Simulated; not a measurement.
Point defect: Cd on a Zn site in ZnS

These are results of DFT PBE, scalar-relativistic, plane waves, PAW, not measurements. (420 eV cutoff, 2×2×2 k-mesh, shifted by half a step, Gaussian smearing of 0.01 eV, collinear spin in charge +1, -1 alone)

Host crystal, relaxed:

```cif
data_structure
_symmetry_space_group_name_H-M 'P 1'
_symmetry_Int_Tables_number 1
_cell_length_a 3.8483
_cell_length_b 3.8483
_cell_length_c 3.8483
_cell_angle_alpha 60.000
_cell_angle_beta 60.000
_cell_angle_gamma 60.000
_cell_volume 40.30
loop_
_atom_site_label
_atom_site_type_symbol
_atom_site_fract_x
_atom_site_fract_y
_atom_site_fract_z
_atom_site_occupancy
Zn1 Zn 0.00000 0.00000 0.00000 1
S1 S 0.25000 0.25000 0.25000 1
```

Supercell of 32 atoms, rows in host cell vectors: -1 3 -1; 3 -1 -1; -1 -1 -1. Atoms relax at the host's cell from a start displaced at random by 0.05 Å near the defect, so other minima may exist. The cell is small, so energies carry finite-size errors of tenths of an eV. The host's Kohn–Sham gap is 2.02 eV. Atoms are taken from and returned to the elements' standard states. Charged cells are corrected for image charges with the computed static dielectric tensor (mean 9.4) and aligned with the host's potential at far atoms (alignment terms reach 0.31 eV; the program doubts the alignment in some charges, where it is up to 0.31 eV). No band-filling term is added, and the Fermi level counts from the host's valence band top.

Defect: Cd on a Zn site at (0.000, 0.000, 0.000) of the host cell.

(1) What is the formation energy of the neutral defect?

(2) Does the neutral defect carry a moment, and how do its surroundings relax?

(3) Charges +1, 0, -1 were computed. Which is stable where in the gap?

## Answers

(1) 0.50 eV.

(2) The neutral run had no spin polarisation, so a moment wasn't tested. The nearest neighbours before are 4 S at 2.36 Å; after relaxation the atoms near the site are 4 S at 2.51 Å; the largest move is 0.16 Å.

(3) Among the charges computed the stable one is 0 at the valence band top and stays so across the gap. In charge +1, -1 the extra carrier would gain by moving to a band edge of the host, so it isn't bound in the gap. In charge +1, -1 the cell has partly filled bands: a level of the defect may be part filled, the carrier may sit in the host's bands, or levels may cross between the k points, so transitions that involve it are doubtful. Levels between neighbouring charges: (+1/0) -0.47 eV, (0/-1) 3.38 eV.

Run times: 7 of the runs behind this (inputs of 2 to 32 atoms) took 10 s to 1.7 min of wall time each (median 25 s), on 1 to 10 threads of various Arm Neoverse and Intel Xeon processors (where recorded). Of these: PBE single point, 16 s on 4 threads; PBE relaxation (3 runs), 51 s to 1.7 min each on 4 threads. Launch command of the longest: `dft run input.yaml --threads 4 --pin off --max-ram 10240MiB --backend cpu --events-out ev --progress --plain --runs-dir out`. Each time covers all that its run computed. Some machines were shared, and the program was a development build.
